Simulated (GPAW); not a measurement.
The system is Sb.

```
CELL_PARAMETERS angstrom
0.00000 2.37124 2.37124
2.37124 0.00000 2.37124
2.37124 2.37124 0.00000
ATOMIC_POSITIONS crystal
Sb 0.00000 0.00000 0.00000
```

This isn't the form of Sb at room conditions, which is rhombohedral.

| Item | Value |
| --- | --- |
| Program | GPAW 26.7.0 |
| Task | relaxation of cell and atoms |
| Functional | r2SCAN |
| Potentials or basis | GPAW PAW data sets (gpaw-data 1.2.1) |
| Cutoff | 600 eV |
| Basis | pw |
| k mesh | 8 × 8 × 8 |
| Occupations | fermi-dirac, width 0.05 eV |
| Spin | no spin polarisation |

At the start: pressure 1.9 GPa; volume 26.67 Å³/atom.

Q: Where does the relaxation end?

A: Over 3 steps the energy falls by 4.9 meV/atom and the volume is 27.40 Å³/atom (+2.8 %); space group Fm-3m (No. 225, to 0.05 Å).

Step by step:
| step | energy change (eV) | largest force (eV/Å) | pressure (GPa) | volume (Å³) |
| --- | --- | --- | --- | --- |
| 1 | 0.0000 | 0.0000 | 1.88 | 26.67 |
| 2 | -0.0035 | 0.0000 | 0.94 | 27.03 |
| 3 | -0.0049 | 0.0000 | 0.03 | 27.40 |

Final structure:
```yaml
crystal:
  lattice:
    - [0.00000, 2.39280, 2.39280]
    - [2.39280, 0.00000, 2.39280]
    - [2.39280, 2.39280, 0.00000]
  atoms:
    - { symbol: Sb, position: [0.00000, 0.00000, 0.00000] }
```

Caveat: the real-space grid changes only in steps as the cell moves; the PAW data sets were made with another functional, which shifts forces and pressure a little.

The r2SCAN cell relaxation behind this took 2.2 min of wall time on one thread of Arm Neoverse N1. The host was shared, so the time is rough.
